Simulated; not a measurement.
# InGaAs$_{2}$: what symmetry allows forces and stress to be

```
In Ga As
1.0
     4.44090    0.00000    0.00000
     0.00000    4.44090    0.00000
     0.00000    0.00000    5.90908
In Ga As
1 1 2
Cartesian
  0.0000 0.0000 2.9545
  2.2204 2.2204 0.0000
  2.2204 0.0000 4.4008
  0.0000 2.2204 1.5083
```

All numbers below come from an electronic-structure code, DFT PBE, scalar-relativistic, plane waves, PAW.

Settings: cutoff 420 eV, Γ-centred mesh 6×6×6 on the computed 4-atom cell, Gaussian smearing of 0.02 eV; no spin polarisation.

This distorted cell has space group P-4m2, with 8 operations.

Problem. Without a calculation: in which directions can each atom feel a force?

Solution. A force must be left unchanged by every operation that keeps its atom in place, so it lies in the space that those operations leave fixed. Atoms that the group maps onto each other feel forces of one size.
| atom | site symmetry | operations at the site | equivalent to atom | allowed force (Cartesian) |
| --- | --- | --- | --- | --- |
| In1 | -4m2 | 8 | 1 | none |
| Ga2 | -4m2 | 8 | 2 | none |
| As3 | 2mm. | 4 | 3 | along (0.00, 0.00, 1.00) |
| As4 | 2mm. | 4 | 3 | along (0.00, 0.00, 1.00) |

That leaves 1 independent force component of 12. A relaxation in this cell that keeps the symmetry moves the atoms in these directions alone.

Problem. And the stress tensor?

Solution. It must be invariant under the point group, which leaves 2 independent components: yz, xz, xy vanish; xx = yy.

Problem. Do the computed values obey this?

Solution. Yes. Forces (eV/Å):
```
In1  0.000  0.000  0.000
Ga2  0.000  0.000  0.000
As3  0.000  0.000  1.108
As4  0.000  0.000 -1.108
```

Stress (GPa, compression positive, xx yy zz yz xz xy): -3.83 -3.83 -2.05 0.00 0.00 0.00. The program imposes the same operations on density, forces and stress, so this confirms the analysis and is no independent test of the calculation.

Cost: the PBE single point behind this (4 atoms in its input) took 16 s of wall time on one thread (processor not recorded). The program was a development build.
